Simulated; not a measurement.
# AlAs under changes of volume

One of the cells (22.813 Å³/atom); the others are scaled copies at fixed shape and fractional positions:

```xyz
4
Lattice="4.0024 0.0000 0.0000 -2.0012 3.4662 0.0000 0.0000 0.0000 6.5778" Properties=species:S:1:pos:R:3 pbc="T T T"
As    2.0012    1.1554    5.7577
As    0.0000    2.3108    2.4688
Al    2.0012    1.1554    3.2934
Al    0.0000    2.3108    0.0045
```

Measurements of this composition are mostly on another form, of space group No. 216.

| Item | Value |
| --- | --- |
| Program | unnamed code |
| Functional | PBEsol |
| Potentials or basis | built-in PAW |
| Cutoff | 420 eV (not typed: the program's choice for these potentials) |
| k mesh | 8 × 8 × 4 |
| Occupations | fermi-dirac, width 0.05 eV |
| Spin | no spin polarisation |

| volume (Å³/atom) | energy over the lowest point (meV/atom) | pressure (GPa) | gap on the mesh (eV) | largest force (eV/Å) |
| --- | --- | --- | --- | --- |
| 21.445 | 21.30 | 5.2 | 1.62 | 0.021 |
| 21.901 | 9.27 | 3.3 | 1.64 | 0.016 |
| 22.357 | 2.34 | 1.6 | 1.65 | 0.011 |
| 22.813 | 0.00 | 0.1 | 1.66 | 0.007 |
| 23.270 | 1.80 | -1.3 | 1.66 | 0.003 |
| 23.726 | ? | ? | ? | ? |
| 24.182 | 16.18 | -3.7 | 1.49 | 0.005 |

**Question.** What does the run at 23.726 Å³/atom give?

**Answer.** Energy over the lowest point 7.32 meV/atom; pressure -2.5 GPa; gap on the mesh 1.60 eV; largest force 0.001 eV/Å.

Worked out: A Birch-Murnaghan fit of order 3 (a polynomial in V^(-2/3)) to the other rows has its minimum at 22.84 Å³/atom with B0 = V·E''(V) = 72 GPa and B' = 4.3 at fixed shape and positions, which overstates the stiffness. It gives 7.32 meV/atom at 23.726 Å³/atom, against the run's 7.32, and -dE/dV = -2.5 GPa, against -2.5. A parabola through the other rows of the gap, of slope -3.38 eV per unit of ln V there, gives 1.58 eV, against the run's 1.60.

Energies are extrapolated to zero smearing.

Caveats: the PAW data sets come from PBE, with cores solved anew for the run's functional, which leaves a small shift of forces and pressure.

A mesh can miss the band edges. Spin-orbit coupling on As is left out.

Run times: 7 timed runs behind this (PBEsol single point; inputs of 4 atoms) took 2.7 to 3.9 s of wall time each (median 2.8 s), on one thread of Intel Xeon at 2.3 GHz. Launch command: `dft run input.yaml --threads 1 --pin off --max-ram 3584MiB --backend cpu --events-out ev --progress --plain --runs-dir out`. The hosts were shared, so the times are rough. The program was a development build.
